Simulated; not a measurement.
C on a Ga site in GaN, calculated

Level of theory: PBE, collinear spin where a state has unpaired electrons to hold, scalar-relativistic; plane waves to 420 eV (PAW set soft_2), k-mesh 2×2×2 shifted by half a step.

The relaxed host crystal (Kohn–Sham gap 1.71 eV over the whole zone):

```
Ga N
1.0
     3.21836    0.00000    0.00000
    -1.60918    2.78718    0.00000
     0.00000    0.00000    5.24311
Ga N
2 2
Direct
  0.66667 0.33333 0.49913
  0.33333 0.66667 0.99913
  0.66667 0.33333 0.87587
  0.33333 0.66667 0.37587
```

Supercell of 36 atoms, rows of the matrix [[2,1,1],[-1,1,1],[-1,-2,1]] times the cell vectors; C on a Ga site at (0.667, 0.333, 0.499) in fractions of the cell above. Atoms are relaxed at the host's cell; charged cells sit in a uniform background.

Distances from the C atom (Å), by shell of the perfect crystal:

```
shell  perfect crystal            charge +1             charge 0
  4 N             1.97                 1.59  1.58 (1.57 to 1.61)
12 Ga             3.22  3.16 (3.13 to 3.18)  3.16 (3.14 to 3.17)
  1 N             3.27                 3.31                 3.29
```

| charge | moment of the cell (μB) | moment on C (μB) | gap of the cell on the mesh (eV) | carriers |
| --- | --- | --- | --- | --- |
| +1 | 0.00 | 0.00 | 2.68 | none in the bands |
| 0 | 0.50 | 0.02 | 0.00 | in a band of the host or near its edge |

On this mesh the host's own supercell has a gap of 3.09 eV.

At charge 0 a carrier lies in a band of the host or at its edge (levels aligned by the semicore states), so it isn't shown to be bound to the defect (semilocal functionals spread carriers too far and can miss a bound one), and no level is taken from that state.

No formation energy is given, since the neutral cell holds a carrier in a band.

Caveats: semilocal functionals make gaps too small, which shifts levels too; small supercell, so energies and levels can be off by tenths of an eV; the atoms kept the symmetry of the start, so a distorted state could lie lower.

Time and hardware: 6 of the runs behind this needed 1.9 s to 2.1 min of wall time each (median 13 s), on 8 threads of Arm Neoverse V1. Among them: PBE single point (36 atoms), 5.5 s; PBE cell relaxation (4 atoms), 6.9 s; PBE phonon run, 20 s; PBE relaxation (2 runs, 36 atoms), 30 s to 2.1 min each. Launch command: `dft run input.yaml --threads 8 --pin off --max-ram 16384MiB --backend cpu --events-out ev --progress --plain --runs-dir out`. The times give a sense of scale, and aren't a controlled comparison. The machines were shared with other jobs. The program was a development build.
